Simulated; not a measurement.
## BaAgP, a database entry at a rescaled volume

```xyz
6
Lattice="2.2511 3.8991 0.0000 -2.2511 3.8991 0.0000 0.0000 0.0000 8.8402" Properties=species:S:1:pos:R:3 pbc="T T T"
Ba    0.0000    0.0000    0.0000
Ba    0.0000    0.0000    4.4201
P    -0.0002    2.5995    2.2101
P    -0.0002    5.1986    6.6302
Ag   -0.0002    2.5995    6.6302
Ag   -0.0002    5.1986    2.2101
```

Method: r2SCAN, no spin polarisation; PAW, plane waves to 500 eV, 7×7×3 Γ-centred mesh, fermi-dirac occupations (width 0.0172 eV), atoms fixed.

(1) Metal or insulator? Give the gap.

(2) Are the atoms at rest?

(3) Give the Bader charges.

(4) Is the cell too large or too small?

(5) What is the formation energy?

Origin: a database entry at a rescaled volume.

Results:

(1) The gap is 0.49 eV, indirect (the least direct gap found is 0.83 eV). A semilocal functional usually gives too small a gap.

(2) The forces vanish by the symmetry of the sites.

(3) Bader charges in e: Ba +1.35, Ag -0.14, P -1.21. In the mean Ba gives up most and P takes most.

(4) The pressure is 0.6 GPa (compression positive), so with the atoms held at these fractions the cell would first expand.

(5) -0.89 eV an atom against the elements' usual phases (free molecules for gases, crystals otherwise, with no correction for O₂ or N₂), so it is bound against them; other compounds may still compete. Relaxing would lower it.

Timing: the run behind this (6 atoms in its input) took 47 s (wall time) on one thread (processor not recorded). The program was a development build.
